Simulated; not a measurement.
# Which way does HgBr2 + BeI2 ⇌ HgI2 + BeBr2 run?

Plane-wave DFT with scalar-relativistic PAW potentials, cutoff 420 eV, Γ-centred meshes chosen by cell and gap, Gaussian smearing with energies taken to zero width. Every cell was relaxed (cell and atoms) in a run of its own, within the symmetry of its start. Functional: PBE+D3(BJ).

Total energies hold large constants for each element; a whole number of eV per atom of each element is taken off below, which cancels in a balanced reaction.

| compound | lowest structure computed | structures tried | V (Å³/atom) | gap on mesh (eV) | E (eV per formula unit, common shift removed) |
| --- | --- | --- | --- | --- | --- |
| HgBr2 | Cmc2_1 | 2 | 32.34 | 2.18 | -2.9493 |
| BeI2 | Ibam | 1 | 33.24 | 3.80 | -2.0210 |
| HgI2 | P4_2/nmc | 2 | 40.11 | 1.08 | -2.0350 |
| BeBr2 | Ibam | 1 | 26.45 | 5.35 | -3.7965 |

Q: Work out the reaction energy at 0 K.

A: ΔE = E(HgI2) + E(BeBr2) − E(HgBr2) − E(BeI2) = -0.861 eV, or -83 kJ per mole of reaction (-144 meV/atom). The right side is lower: Hg takes I and Be takes Br. Pauling's electronegativities (Be 1.57, Hg 2.0; Br 2.96, I 2.66) would pair Be with Br, the most ionic bond; the result follows that. All four are computed as solids; where they are solids at ordinary conditions entropy changes little. A lower structure that wasn't tried would shift the value, and mixed crystals may lie lower than either side.

Spin-orbit coupling is left out, which matters for the bands of heavy elements.

Time and hardware: 4 timed runs behind this (PBE+D3(BJ) cell relaxation; inputs of 6 atoms) took 28 s to 2.6 min of wall time each, on 1 to 4 threads of various Arm Neoverse and Intel Xeon processors. Launch command of the longest: `dft run input.yaml --threads 1 --pin off --max-ram 2560MiB --backend cpu --events-out ev --progress --plain --runs-dir out`. The hosts were shared with other jobs. The program was a development build.
